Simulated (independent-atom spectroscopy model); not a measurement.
ZrSiPt: calculated X-ray and electron spectroscopy data

Density 10.761 g/cm³ (from a cell in the Crystallography Open Database); formula mass 314 g/mol; mass fractions Zr 29.0 %, Si 8.9 %, Pt 62.1 %.

**Core-loss edges.** Simulated for a thin specimen: atoms × partial cross section (first Born approximation, Dirac-Hartree-Slater continuum), single scattering, no white lines or giant resonances. Listed are K, p, d and f edges from 35 to 3200 eV; where a pair is split by more than 0.35 of the window only the lower edge is given, and overlap of windows is ignored.

Conditions: 300 keV beam, collection semi-angle 20 mrad, window 100 eV.

```
edge (eV)  assignment  relative intensity  cross section (b)
       52     Pt O2,3               100.0              89200
       71     Pt N6,7                35.0              31200
       99     Si L2,3                90.7              80900
      179     Zr M4,5                42.2              37600
      315     Pt N4,5                 3.2               2870
      330     Zr M2,3                 4.9               4400
      519       Pt N3                0.94                839
     1839        Si K                0.11               97.6
     2122       Pt M5                0.22                199
     2223       Zr L3                0.15                131
     2645       Pt M3               0.054               47.8
```

**Photon attenuation.** Computed as the mass-weighted sum of elemental attenuation coefficients from the Elam tables.

| hν (keV) | μ/ρ (cm²/g) | half-value layer (mm) | photo (%) | coherent (%) | incoherent (%) |
| --- | --- | --- | --- | --- | --- |
| 5 | 557.1 | 0.00116 | 98.9 | 1.1 | 0.0 |
| 13.7 | 117.0 | 0.00551 | 97.7 | 2.2 | 0.1 |
| 15 | 106.0 | 0.00608 | 97.7 | 2.2 | 0.1 |
| 17.48 | 71.54 | 0.00900 | 97.2 | 2.7 | 0.1 |
| 80 | 5.938 | 0.108 | 94.6 | 3.5 | 1.9 |
| 83.4 | 5.216 | 0.123 | 94.1 | 3.8 | 2.1 |
| 122.1 | 2.093 | 0.308 | 90.0 | 4.9 | 5.1 |
| 200 | 0.6283 | 1.03 | 77.8 | 6.7 | 15.5 |
| 300 | 0.2728 | 2.36 | 61.0 | 7.3 | 31.7 |
| 514 | 0.1215 | 5.30 | 35.5 | 5.9 | 58.6 |

**Electron mean free paths.** Computed with TPP-2M (inelastic) and free-atom Dirac partial waves (elastic, transport); the effective attenuation length for overlayers is L = λ(1 − 0.738 ω) with albedo ω = λ/(λ + λ_tr). The TPP-2M gap parameter is set to 0, which shortens the paths if the solid is an insulator. Both formulas are extrapolated above 2 keV.

TPP-2M valence count per formula unit: 18; free-electron plasmon energy 22.6 eV.

```tsv
energy (eV)	inelastic λ (nm)	elastic (nm)	transport (nm)	albedo	attenuation length (nm)
230	0.638	0.298	1.33	0.325	0.485
411	0.896	0.426	1.88	0.323	0.682
1000	1.66	0.706	3.80	0.305	1.29
1200	1.91	0.781	4.62	0.292	1.50
1400	2.14	0.851	5.44	0.283	1.70
2000	2.83	1.04	8.22	0.256	2.29
3000	3.90	1.32	13.7	0.221	3.26
5000	5.90	1.81	27.4	0.177	5.13
```

**Photoelectron survey.** Simulated survey. Each area is atoms × Dirac-Hartree-Slater cross section × dipole angular factor (unpolarised light) × TPP-2M mean free path, with flat transmission and tabulated elemental binding energies, so there are no chemical shifts. The TPP-2M gap parameter is set to 0, which shortens the paths if the solid is an insulator. Listed are full shells bound by more than 14 eV, with kinetic energy above 150 eV and area above 1 % of the strongest (a doublet is listed only if both partners pass the cuts on binding and kinetic energy, and then whole if its stronger partner passes 1 %); Auger lines and the 2s levels of N, O and F are left out, and shallow levels are bands in real solids.

Conditions: photon energy 1486.7 eV, 90° between source and analyser.

```
binding energy (eV)  assignment  relative intensity
               27.1    Zr 4p3/2                 7.7
               28.5    Zr 4p1/2                 4.0
               50.6       Zr 4s                 4.3
               51.7    Pt 5p3/2                11.3
               65.3    Pt 5p1/2                 4.9
               71.2    Pt 4f7/2                84.0
               74.5    Pt 4f5/2                66.0
               99.2    Si 2p3/2                 5.2
               99.8    Si 2p1/2                 2.6
              101.7       Pt 5s                 5.2
              149.7       Si 2s                10.7
              178.8    Zr 3d5/2                38.8
              181.1    Zr 3d3/2                26.8
              314.6    Pt 4d5/2               100.0
              329.8    Zr 3p3/2                48.3
              331.6    Pt 4d3/2                66.7
              343.5    Zr 3p1/2                24.5
              430.3       Zr 3s                19.9
              519.4    Pt 4p3/2                46.1
              609.1    Pt 4p1/2                16.0
              725.4       Pt 4s                14.0
```
